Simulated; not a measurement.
Input and command of a calculation (plane waves; scalar-relativistic PAW potentials unless the input names others):

```yaml
crystal:
  lattice:
    - [0.0, 2.149326, 2.2158]
    - [2.149326, 0.0, 2.2158]
    - [2.149326, 2.149326, 0.0]
  atoms:
    - { symbol: Ti, position: [0.0, 0.0, 0.0] }
    - { symbol: H, position: [0.25, 0.25, 0.25] }
    - { symbol: H, position: [0.75, 0.75, 0.75] }
basis:
  ecutwfc: 500
kpoints:
  mp_grid: { grid: [18, 18, 18] }
hamiltonian:
  xc: r2scan
  pseudopotentials: { kind: nc }
scf:
  occupations: { method: gaussian, width: 0.15 }
  max_iter: 100
output:
  forces: true
  eigenvalues: true
  stress: true
magnetization:
  spin_polarized: true
  spin_orbit: true
```

```bash
dft run input.yaml --threads 1 --pin off --max-ram 1228MiB --backend cpu --events-out ev --progress --plain --runs-dir out
```

Will this input run?

The program refuses it, because of spin-orbit coupling on scalar files and without noncollinear: true (magnetization: not typed → {"spin_polarized": true, "spin_orbit": true}; hamiltonian.pseudopotentials: not typed → {"kind": "nc"}). Without those keys it is accepted.

Abridged log:
```
Error: 2 input errors — fix all and re-run
  1. inconsistent input (magnetization.spin_orbit, magnetization.noncollinear): true requires noncollinear: true — spin–orbit coupling acts on 2-spinor wavefunctions; set both flags
  2. inconsistent input (magnetization.spin_orbit, hamiltonian.pseudopotentials.kind): true requires a fully-relativistic hamiltonian.pseudopotentials.kind (nc_fr or paw_fr), or kind: all_electron without datasets and paw, which then solves Dirac's equation on LAPW. paw_fr resolves this project's PAW files (source: dft) by j as it reads them
```